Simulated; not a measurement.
Space group P6_3/mmc (No. 194). a = 3.204 Å, b = 3.204 Å, c = 5.069 Å, α = 90.00°, β = 90.00°, γ = 120.00°
| atom | site | symmetry | x | y | z |
| --- | --- | --- | --- | --- | --- |
| Hf | 2c | -6m2 | 0.3333 | 0.6667 | 0.2500 |

Equation of state of this Hf structure (not necessarily the ground state), with shape and atoms relaxed at each volume where symmetry leaves them free. It has no gap at any of these volumes. All numbers below come from DFT PBE, scalar-relativistic, plane waves, PAW.

Cutoff 420 eV; k points 18×18×8 on the computed 2-atom cell (Γ-centred); Gaussian smearing, width 0.10 eV; no spin polarisation.

| V (Å³/atom) | E − E(largest V) (meV/atom) | P (GPa) |
| --- | --- | --- |
| 19.830 | 64.74 | 16.99 |
| 20.506 | 4.16 | 11.84 |
| 21.182 | -36.14 | 7.36 |
| 21.858 | -58.67 | 3.42 |
| 22.535 | -65.63 | -0.01 |
| 23.211 | -59.00 | -3.02 |
| 23.887 | -40.55 | -5.64 |
| 24.788 | 0.00 | -8.65 |

Q: Fit a third-order Birch–Murnaghan equation to E(V).

A: V0 = 22.53 Å³/atom, B0 = 107 GPa, B0' = 3.5.

Spin-orbit coupling is left out, which matters for the bands of heavy elements.

Wall-clock times with 2 atoms in the input, where recorded: PBE fixed-volume relaxation (7 runs), 16 to 29 s each; PBE cell relaxation, 33 s. They ran on one thread of Arm Neoverse V2. This isn't a like-for-like benchmark. The hosts were shared, and the program was a development build.
